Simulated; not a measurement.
The system is CaNi3.

```
Ni Ca
1.0
     2.48857    1.43678    7.99706
    -2.48857    1.43678    7.99706
     0.00000   -2.87355    7.99706
Ni Ca
9 3
Direct
  0.50000 0.50000 0.50000
  0.33253 0.33253 0.33253
  0.66747 0.66747 0.66747
  0.58020 0.08266 0.58020
  0.58020 0.58020 0.08266
  0.08266 0.58020 0.58020
  0.41980 0.91734 0.41980
  0.41980 0.41980 0.91734
  0.91734 0.41980 0.41980
  0.00000 0.00000 0.00000
  0.14031 0.14031 0.14031
  0.85969 0.85969 0.85969
```

The cell is a database's computed one.

Base run:

| Quantity | Value |
| --- | --- |
| Program | unnamed code |
| Functional | PBE |
| Potentials or basis | built-in PAW |
| Cutoff | 420 eV (not typed: the program's choice for these potentials) |
| k mesh | 6 × 6 × 6 |
| Occupations | gaussian, width 0.013 eV |
| Spin | collinear spin, ferromagnetic start |
| Starting moments | [1.0, 1.0, 1.0, 1.0, 1.0, 1.0, 1.0, 1.0, 1.0, 0.0, 0.0, 0.0] μB |

Its results: band gap on the k mesh none (metal or under the smearing width); pressure 2.6 GPa; net moment 2.44 μB per cell; site moments Ni +0.19, +0.37, +0.32; Ca -0.02, -0.03 μB; largest force 0.032 eV/Å.

Problem. The run is repeated on the same cell with these changes: functional from PBE to revPBE; occupations from gaussian, width 0.013 eV to fermi-dirac, width 0.05 eV. What comes out?

Solution. Band gap on the k mesh none (metal or under the smearing width); pressure 5.6 GPa; net moment 2.40 μB per cell; site moments Ni +0.19, +0.37, +0.31; Ca -0.02, -0.03 μB; largest force 0.039 eV/Å.

Caveats: the PAW data sets come from PBE, with cores solved anew for the run's functional, which leaves a small shift of forces and pressure (some runs).

Wall time of the runs with 12 atoms in the input: PBE single point, 77 s; revPBE band structure, 2.7 min. They ran on 4 threads of Intel Xeon at 2.5 GHz (Skylake/Cascade Lake). Launch command: `dft run input.yaml --threads 4 --pin off --max-ram 11264MiB --backend cpu --events-out ev --progress --plain --runs-dir out`. The times give a sense of scale, and aren't a controlled comparison. The hosts were shared with other jobs. The program was a development build.
